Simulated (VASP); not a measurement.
**MoSe2 (strained database structure): a PBE single-point calculation in VASP**

INCAR

```
NBANDS = 20
SIGMA = 0.02
LWAVE = .FALSE.
EDIFF = 1E-7
NELM = 120
IBRION = -1
ENCUT = 520
ISMEAR = -1
PREC = Accurate
LREAL = .FALSE.
GGA = PE
LASPH = .TRUE.
LCHARG = .FALSE.
ISIF = 2
NSW = 0
```

KPOINTS

```
KPOINTS created by Atomic Simulation Environment
0
Gamma
10 10 10
0 0 0
```

KPOINTS_OPT

```
special points
10
Reciprocal
0.0000000000 0.0000000000 0.0000000000 1
-0.5000000000 -0.5000000000 -0.5000000000 1
-0.5000000000 -0.1809127139 -0.8190872861 1
-0.1809127139 0.1809127139 -0.5000000000 1
0.0000000000 0.0000000000 -0.5000000000 1
0.0000000000 0.3404563569 -0.3404563569 1
-0.3404563569 0.0000000000 -0.6595436431 1
-0.5000000000 0.0000000000 -0.5000000000 1
-0.1628214425 0.1628214425 -0.5000000000 1
0.1666670000 0.5000000000 -0.1666670000 1
```

POSCAR

```
Mo Se
 1.0000000000000000
     1.7199912747916963    0.9930374255047940    6.7931749178000000
    -1.7199912747916963    0.9930374255047940    6.7931749178000000
     0.0000000000000000   -1.9860748510095880    6.7931749178000000
 Mo  Se
   1   2
Cartesian
 -0.0000000000000001 -0.0000000000000000 13.5887623439505116
  0.0000000000000001 -0.0000000000000000  8.4142535746627871
  0.0000000000000000  0.0000000000000000  5.1764837206794185
```

VASP ran with the recommended PBE PAW datasets (26 valence electrons in the cell).

Command

```
mpirun -np 1 vasp_std
```

OSZICAR

```
N       E                     dE             d eps       ncg     rms          rms(c)
DAV:   1     0.166804061733E+03    0.16680E+03   -0.14646E+04  5328   0.118E+03
DAV:   2    -0.140295625281E+02   -0.18083E+03   -0.17588E+03  5728   0.287E+02
DAV:   3    -0.209571793771E+02   -0.69276E+01   -0.68558E+01  5696   0.508E+01
DAV:   4    -0.210249230430E+02   -0.67744E-01   -0.67710E-01  5488   0.532E+00
DAV:   5    -0.210255063944E+02   -0.58335E-03   -0.58333E-03  5692   0.507E-01    0.157E+01
DAV:   6    -0.203776340434E+02    0.64787E+00   -0.10935E+01  4788   0.178E+01    0.528E+00
DAV:   7    -0.199707976295E+02    0.40684E+00   -0.43085E+00  4700   0.107E+01    0.384E+00
DAV:   8    -0.198909159823E+02    0.79882E-01   -0.37669E-01  5300   0.360E+00    0.915E-01
DAV:   9    -0.198903353515E+02    0.58063E-03   -0.20729E-02  5148   0.853E-01    0.361E-01
DAV:  10    -0.198901841967E+02    0.15115E-03   -0.64849E-03  5080   0.534E-01    0.103E-01
DAV:  11    -0.198901426273E+02    0.41569E-04   -0.61397E-04  5328   0.160E-01    0.263E-02
DAV:  12    -0.198901624863E+02   -0.19859E-04   -0.43756E-05  5212   0.391E-02    0.132E-02
DAV:  13    -0.198901804155E+02   -0.17929E-04   -0.26393E-05  4960   0.292E-02    0.471E-03
DAV:  14    -0.198901815882E+02   -0.11727E-05   -0.15112E-06  6016   0.727E-03    0.158E-03
DAV:  15    -0.198901816680E+02   -0.79844E-07   -0.34503E-07  5024   0.327E-03
   1 F= -.19890182E+02 E0= -.19890182E+02  d E =-.708940E-09
       N       E                     dE             ncg
DAV:   1     0.353346454251E+04   -0.92817E+04      480
DAV:   2     0.187360988418E+04   -0.16599E+04      464
DAV:   3     0.181368160683E+04   -0.59928E+02      484
DAV:   4     0.181298065097E+04   -0.70096E+00      448
DAV:   5     0.181297344633E+04   -0.72046E-02      492
DAV:   6     0.181297335460E+04   -0.91731E-04      448
DAV:   7     0.181297335253E+04   -0.20646E-05      516
DAV:   8     0.181297335248E+04   -0.47005E-07      320
```

From OUTCAR

```
k-points           NKPTS =    116   k-points in BZ     NKDIM =    116   number of bands    NBANDS=     20

   NELECT =      26.0000    total number of electrons

   dimension x,y,z NGX =    54 NGY =   54 NGZ =   54
   dimension x,y,z NGXF=   108 NGYF=  108 NGZF=  108

  energy-cutoff  :      520.00
  volume of cell :       69.62
      direct lattice vectors                 reciprocal lattice vectors
     1.719991275  0.993037426  6.793174918     0.290699149  0.167835232  0.049068858
    -1.719991275  0.993037426  6.793174918    -0.290699149  0.167835232  0.049068858
     0.000000000 -1.986074851  6.793174918     0.000000000 -0.335670464  0.049068858

 k-points in reciprocal lattice and weights: KPOINTS created by Atomic Simulation Env
   0.00000000  0.00000000  0.00000000       0.001
   0.10000000  0.00000000 -0.00000000       0.006
   0.20000000  0.00000000 -0.00000000       0.006
   0.30000000  0.00000000 -0.00000000       0.006
   0.40000000  0.00000000 -0.00000000       0.006
   0.50000000 -0.00000000 -0.00000000       0.003
   0.10000000  0.10000000 -0.00000000       0.006
   0.20000000  0.10000000 -0.00000000       0.012
   ...

 E-fermi :   5.3579

 k-point     1 :       0.0000    0.0000    0.0000
  band No.  band energies     occupation
      1     -56.3620      2.00000
      2     -30.4391      2.00000
      3     -30.3888      2.00000
      4     -30.3888      2.00000
      5      -9.4060      2.00000
      6      -8.1733      2.00000
      7      -0.8908      2.00000
      8       2.1848      2.00000
      9       2.1848      2.00000
     10       3.1482      2.00000
     11       3.1482      2.00000
     12       4.1167      2.00000
     13       4.3846      2.00000
     14       7.0900      0.00000
     15       7.0900      0.00000
     16       7.4678      0.00000
     17       7.4678      0.00000
     18       9.4077      0.00000
     19      12.3369      0.00000
     20      12.4243      0.00000

 k-point     2 :       0.1000    0.0000   -0.0000
  band No.  band energies     occupation
      1     -56.3608      2.00000
      2     -30.4357      2.00000
      3     -30.4049      2.00000
      4     -30.3925      2.00000
      5      -9.2917      2.00000
      6      -8.1230      2.00000
      7      -0.7428      2.00000
      8       1.8849      2.00000
      9       2.3027      2.00000
     10       2.7336      2.00000
     11       2.9567      2.00000
     12       4.2056      2.00000
     13       4.3988      2.00000
     14       6.8948      0.00000
     15       6.9469      0.00000
     16       7.2654      0.00000
     17       7.3084      0.00000
     18      10.1076      0.00000
     19      12.5745      0.00000
     20      13.0587      0.00000

 k-point     3 :       0.2000    0.0000   -0.0000
  band No.  band energies     occupation
      1     -56.3575      2.00000
      2     -30.4470      2.00000
      3     -30.4271      2.00000
      4     -30.4022      2.00000
      5      -8.9745      2.00000
      6      -7.9844      2.00000
      7      -0.3704      2.00000
      8       1.2095      2.00000
      9       1.9767      2.00000
     10       2.5330      2.00000
     11       2.6273      2.00000
     12       3.9996      2.00000
     13       4.1530      2.00000
     14       6.3554      0.00000
     15       6.8877      0.00000
     16       7.0226      0.00000
     17       7.6865      0.00000
     18      11.1055      0.00000
     19      12.9904      0.00000
     20      13.4455      0.00000

 k-point     4 :       0.3000    0.0000   -0.0000
  band No.  band energies     occupation
      1     -56.3534      2.00000
      2     -30.4986      2.00000
      3     -30.4163      2.00000
      4     -30.4142      2.00000
      5      -8.5373      2.00000
      6      -7.7963      2.00000
      7      -0.1607      2.00000
      8       0.6777      2.00000
      9       1.1881      2.00000
     10       2.1079      2.00000
     11       3.0625      2.00000
     12       3.5684      2.00000
     13       3.7699      2.00000
     14       6.2744      0.00000
     15       6.4796      0.00000
     16       7.5537      0.00000
     17       8.0382      0.00000
     18      11.3987      0.00000
     19      11.9067      0.00000
     20      12.7217      0.00000

 k-point     5 :       0.4000    0.0000   -0.0000
  band No.  band energies     occupation
      1     -56.3501      2.00000
      2     -30.5399      2.00000
      3     -30.4239      2.00000
      4     -30.4076      2.00000
      5      -8.1324      2.00000
      6      -7.6280      2.00000
      7      -0.5518      2.00000
      8       0.4861      2.00000
      9       0.7826      2.00000
     10       1.8136      2.00000
     11       3.2808      2.00000
     12       3.4484      2.00000
     13       3.7602      2.00000
     14       6.2044      0.00000
     15       6.4161      0.00000
     16       7.9846      0.00000
     17       8.2384      0.00000
     18      10.3927      0.00000
     19      11.4933      0.00000
     20      12.0494      0.00000

 k-point     6 :       0.5000   -0.0000   -0.0000
  band No.  band energies     occupation
      1     -56.3488      2.00000
      2     -30.5556      2.00000
      3     -30.4276      2.00000
      4     -30.4043      2.00000
      5      -7.9609      2.00000
      6      -7.5595      2.00000
      7      -0.7790      2.00000
      8       0.2754      2.00000
      9       0.7756      2.00000
     10       1.7100      2.00000
     11       3.1932      2.00000
     12       3.6046      2.00000
     13       3.9200      2.00000
     14       6.1116      0.00000
     15       6.4802      0.00000
     16       8.1087      0.00000
     17       8.2989      0.00000
     18       9.7913      0.00000
     19      11.4946      0.00000
     20      11.8353      0.00000

 k-point     7 :       0.1000    0.1000   -0.0000
  band No.  band energies     occupation
      1     -56.3608      2.00000
      2     -30.4357      2.00000
      3     -30.4049      2.00000
      4     -30.3925      2.00000
      5      -9.2884      2.00000
      6      -8.1284      2.00000
      7      -0.7260      2.00000
      8       1.8872      2.00000
      9       2.3000      2.00000
     10       2.7216      2.00000
     11       2.9618      2.00000
     12       4.0985      2.00000
     13       4.4802      2.00000
     14       6.8587      0.00000
     15       6.9976      0.00000
     16       7.2414      0.00000
     17       7.3243      0.00000
     18      10.1304      0.00000
     19      12.5837      0.00000
     20      13.0825      0.00000

 k-point     8 :       0.2000    0.1000   -0.0000
  band No.  band energies     occupation
      1     -56.3585      2.00000
      2     -30.4329      2.00000
      3     -30.4297      2.00000
      4     -30.4004      2.00000
      5      -9.0695      2.00000
      6      -8.0380      2.00000
      7      -0.4461      2.00000
      8       1.4197      2.00000
      9       2.2555      2.00000
     10       2.4980      2.00000
     11       2.5237      2.00000
     12       4.0525      2.00000
     13       4.3456      2.00000
     14       6.4704      0.00000
     15       6.8017      0.00000
     16       6.9563      0.00000
     17       7.6754      0.00000
     18      11.0319      0.00000
     19      12.8856      0.00000
     20      13.7939      0.00000

 k-point     9 :       0.3000    0.1000   -0.0000
  band No.  band energies     occupation
      1     -56.3548      2.00000
      2     -30.4769      2.00000
      3     -30.4200      2.00000
      4     -30.4140      2.00000
      5      -8.6882      2.00000
      6      -7.8745      2.00000
      7      -0.0923      2.00000
      8       0.8419      2.00000
      9       1.5176      2.00000
     10       2.0694      2.00000
     11       2.7647      2.00000
     12       3.8190      2.00000
     13       3.9322      2.00000
     14       6.2089      0.00000
     15       6.5827      0.00000
     16       7.0390      0.00000
     17       8.1088      0.00000
     18      11.7920      0.00000
     19      12.7148      0.00000
     20      13.4824      0.00000

 k-point    10 :       0.4000    0.1000   -0.0000
  band No.  band energies     occupation
      1     -56.3511      2.00000
      2     -30.5204      2.00000
      3     -30.4278      2.00000
      4     -30.4103      2.00000
      5      -8.2602      2.00000
      6      -7.6900      2.00000
      7      -0.2474      2.00000
      8       0.6249      2.00000
      9       0.8628      2.00000
     10       1.8322      2.00000
     11       2.8914      2.00000
     12       3.4273      2.00000
     13       3.8362      2.00000
     14       6.2321      0.00000
     15       6.4038      0.00000
     16       7.4633      0.00000
     17       8.3316      0.00000
     18      11.1930      0.00000
     19      11.9518      0.00000
     20      12.8323      0.00000

 ...

  Total       -2.3499434     -2.3499434      0.7739984     -0.0000000     -0.0000000      0.0000000
  in kB      -54.0819160    -54.0819160     17.8129042     -0.0000000     -0.0000000      0.0000000
  external PRESSURE =     -30.1169760 kB  Pullay stress =       0.0000000 kB

 POSITION                                       TOTAL-FORCE (eV/Angst)
 -----------------------------------------------------------------------------------
      0.00000      0.00000     13.58876         0.000000      0.000000     -0.000622
      0.00000      0.00000      8.41425         0.000000     -0.000000      0.183600
      0.00000      0.00000      5.17648         0.000000      0.000000     -0.182977
 -----------------------------------------------------------------------------------
    total drift:                                0.000000     -0.000000     -0.000317

  FREE ENERGIE OF THE ION-ELECTRON SYSTEM (eV)
  ---------------------------------------------------
  free  energy   TOTEN  =       -19.8901816680 eV

  energy  without entropy=      -19.8901816673  energy(sigma->0) =      -19.89018167
```

```
gap between bands v and c : 0.55 eV
least direct gap          : 1.12 eV
pressure                  : -3.0 GPa
largest force             : 0.18 eV/Å
```

Band v is the last that the valence electrons fill when counted band by band, and c is the next.

The run took about 10 min on one core of a shared host (Intel Xeon Platinum 8488C) and held 0.48 GiB at most.
